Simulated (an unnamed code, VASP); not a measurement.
## Au (an interface model) in VASP and in the unnamed code

```
Au
1.0
     2.94023    0.00000    0.00000
    -1.47012    2.54631    0.00000
     0.00000    0.00000   26.86823
Au
11
Direct
  0.33333 0.66667 0.00000
  0.66667 0.33333 0.08995
  0.00000 0.00000 0.17953
  0.33333 0.66667 0.26911
  0.66667 0.33333 0.35866
  0.00000 0.00000 0.44857
  0.66667 0.33333 0.91005
  0.00000 0.00000 0.82047
  0.33333 0.66667 0.73089
  0.66667 0.33333 0.64134
  0.00000 0.00000 0.55143
```

Alike in both runs: functional PBE; k mesh 15 × 15 × 2; occupations gaussian, width 0.1 eV; no spin polarisation.

The unnamed code relaxed the structure, and its values are those at the end. VASP's run is a single point on that final structure, the one shown.

```csv
,VASP,unnamed code
version,VASP 6.6.1,unnamed code
potentials or method,"VASP PAW PBE potentials, release 64 (Au)","scalar-relativistic, plane waves, PAW"
plane-wave cutoff (eV),520,420
valence electrons in the cell,121,209
```

The unnamed code gave:

```
gap on the k mesh at the Fermi level (eV) : none
pressure (GPa)                            : -1.3
```

Q: Which values does VASP return?

A: gap on the k mesh at the Fermi level (eV): none; pressure (GPa): -1.5.

A gap of «none» marks a metal or a gap that the smearing closes. The two sets of potentials don't hold the same shells in valence.

The runs have no spin-orbit coupling, so splittings on Au are missing.

How long it took:

|  | VASP | unnamed code |
| --- | --- | --- |
| wall time | not given | 15 min |
| run on | 1 core | 2 threads |
| processor | Intel Xeon Platinum 8259CL (Skylake/Cascade Lake) | Intel Xeon Platinum 8259CL (Skylake/Cascade Lake) |
| launch command | `mpirun -np 1 vasp_std > vasp.out` | `dft run input.yaml --threads 2 --pin off --max-ram 5120MiB --backend cpu --events-out ev --progress --plain --runs-dir out` |

Each run was timed once on a shared host, so it is rough. The unnamed code's time covers its whole relaxation, of 11 steps. The unnamed code was a development build. These times show the scale of the cost.
